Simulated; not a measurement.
**KBr: other elements on the same sites**

An exercise on one series of results from a longer session: the logs are not shown, and one member is left open.

Computed with an electronic-structure code (DFT PBE, scalar-relativistic, plane waves, PAW, unless a step's input says otherwise).

1 further run of the same task is left out (set aside as unsound or not needed).

## The structure to begin with

The structure is cubic, space group Fm-3m (No. 225). Conventional cell: a = 6.700 Å, b = 6.700 Å, c = 6.700 Å, α = 90.00°, β = 90.00°, γ = 90.00°. K (site symmetry m-3m) has 6 Br at 3.35 Å as nearest neighbours. Around Br (site symmetry m-3m) lie 6 K at 3.35 Å.

As a file:

```xyz
2
Lattice="0.0000 3.3500 3.3500 3.3500 0.0000 3.3500 3.3500 3.3500 0.0000" Properties=species:S:1:pos:R:3 pbc="T T T"
K     0.0000    0.0000    0.0000
Br    3.3500    3.3500    3.3500
```

It goes back to an entry of the Materials Project.

It is the result of an earlier relaxation at this level (volume 37.59 Å³/atom; gap on the mesh: 4.32 eV).

Set-up of the first run:

input.yaml reads:

```yaml
crystal:
  lattice:
    - [0.0, 2.663176291, 2.663176291]
    - [2.663176291, 0.0, 2.663176291]
    - [2.663176291, 2.663176291, 0.0]
  atoms:
    - { symbol: Li, position: [0.0, 0.0, 0.0] }
    - { symbol: Cl, position: [0.5, 0.5, 0.5] }
basis:
  ecutwfc: 420
kpoints:
  mp_grid: { grid: [6, 6, 6] }
hamiltonian:
  xc: pbe
scf:
  occupations: { method: gaussian, width: 0.1 }
output:
  forces: true
  stress: true
  eigenvalues: true
```

Steps of the session up to this table: Quick check of gap, pressure and forces (LiCl); Relaxing cell and atoms (LiCl); Relaxation repeated from the new cell (LiCl); Band edges over the zone (LiCl); Probe: one point at the start (LiBr); Full relaxation (LiBr); Seeking the band edges (LiBr).

One table of the session follows, with a row left open; its other results are not shown here.

Lengths are those of the vectors of the cell that was run:

```
           swap  volume (Å³/atom)  a (Å)  b (Å)  c (Å)  ΔH_f (eV/atom)
           none             37.59  4.738  4.738  4.738          -1.769
         K → Ag             24.90  4.130  4.130  4.130          -0.317
 Br → F, K → Na             12.99  3.325  3.325  3.325          -2.711
         K → Tl             38.64  4.781  4.781  4.781          -0.882
Br → Se, K → Ca             26.44  4.213  4.213  4.213          -2.031
Br → Cl, K → Li             17.08  3.642  3.642  3.642          -1.852
         K → Li                 ?      ?      ?      ?               ?
```

Q: Estimate the row for K → Li from the others.

**Answer.** volume (Å³/atom): 20.92; a (Å): 3.897; b (Å): 3.897; c (Å): 3.897; ΔH_f (eV/atom): -1.546. In the column «volume (Å³/atom)» it lies between Br → Cl, K → Li (17.08) and K → Ag (24.90).

Lengths are those of the computed cell. Formation energies count from the elements' standard states in the same functional (gases as molecules), at zero temperature and without zero-point motion. Rows of earlier swaps come from the sessions before.

Limits of these values: Warnings in the runs' records: negative dielectric reading.

Cost: 17 timed runs behind this (inputs of 2 atoms) took 0.36 to 10 s of wall time each (median 1.5 s), on 1 to 4 threads of Intel Xeon at 2.5 GHz (Skylake/Cascade Lake), where recorded. Of these: PBE single point (2 runs), 0.36 to 0.85 s each on one thread; PBE cell relaxation (8 runs), 0.81 to 10 s each on 1 to 4 threads. Launch command of the longest: `dft run input.yaml --threads 4 --pin off --max-ram 8192MiB --backend cpu --events-out ev --progress --plain --runs-dir out`. This isn't a like-for-like benchmark. Some hosts were shared with other jobs. The program was a development build.
